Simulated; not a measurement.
## Defect calculation, host BeS

Method: DFT PBE, scalar-relativistic, plane waves, PAW. Run with 420 eV cutoff, 2×2×2 k-mesh, shifted by half a step, Gaussian smearing of 0.01 eV, collinear spin in charge 0 alone.

Host crystal, relaxed:

```yaml
crystal:
  lattice:
    - [0.00000, 2.43806, 2.43806]
    - [2.43806, 0.00000, 2.43806]
    - [2.43806, 2.43806, 0.00000]
  atoms:
    - { symbol: Be, position: [0.00000, 0.00000, 0.00000] }
    - { symbol: S, position: [0.75000, 0.75000, 0.75000] }
```

Supercell of 32 atoms, rows in host cell vectors: 1 1 1; 1 1 -3; -3 1 1. Atoms relax at the host's cell, keeping the symmetry that the supercell leaves at the site. The cell is small, so energies carry finite-size errors of tenths of an eV. The host's Kohn–Sham gap is 3.15 eV. Atoms are taken from and returned to the elements' standard states. Charged cells are corrected for image charges with the computed static dielectric tensor (mean 7.3) and aligned with the host's potential at far atoms (alignment terms reach 0.11 eV; the program doubts the alignment in some charges, where it is up to 0.11 eV). No band-filling term is added, and the Fermi level counts from the host's valence band top.

The defect is a foreign atom on a Be site at (0.000, 0.000, 0.000) of the host cell.

| charge | E_f at the valence band top (eV) | over the neutral state (eV) | moment (μB) | largest move (Å) | atoms near the site |
| --- | --- | --- | --- | --- | --- |
| +1 | 2.40 | 0.66 | 0.00 | 0.20 | 4 S at 2.31 Å |
| 0 | 1.74 | 0.00 | 0.50 | 0.17 | 4 S at 2.28 Å |
| -1 | 1.72 | -0.02 | 0.00 | 0.14 | 4 S at 2.25 Å |

Among the charges computed the stable one is -1 at the valence band top and stays so across the gap. In charge +1, 0 the extra carrier would gain by moving to a band edge of the host, so it isn't bound in the gap. In charge +1, 0 the cell has partly filled bands: a level of the defect may be part filled, the carrier may sit in the host's bands, or levels may cross between the k points, so transitions that involve it are doubtful. Without the alignment that the program doubts, the level (0/-1) would lie at 0.09 eV, inside the gap, so these runs don't decide whether the defect changes charge there. Fractional moments come from partly filled bands of the small cell.

Problem. Which element is it? Judge by the nearest distance in charge 0 and covalent radii.
A. Ir
B. V
C. B
D. S
E. Li

Solution. E. The nearest neighbour is S at 2.28 Å, and the summed covalent radii with S are 1.89 Å for B, 2.46 Å for Ir, 2.33 Å for Li, 2.10 Å for S, 2.58 Å for V, so Li fits best. Bonds can miss such sums by a tenth of an ångström or more.

Cost: 7 of the runs behind this took 3.3 to 42 s of wall time each (median 11 s), on 1 to 10 threads of Arm Neoverse V1 or Intel Xeon Platinum 8259CL (Skylake/Cascade Lake), where recorded. For example: PBE single point, 4.5 s on 4 threads; PBE relaxation (3 runs), 11 to 42 s each on 4 threads. Launch command of the longest: `dft run input.yaml --threads 4 --pin off --max-ram 6144MiB --backend cpu --events-out ev --progress --plain --runs-dir out`. Each time covers all that its run computed. Some machines were shared with other jobs. The program was a development build.
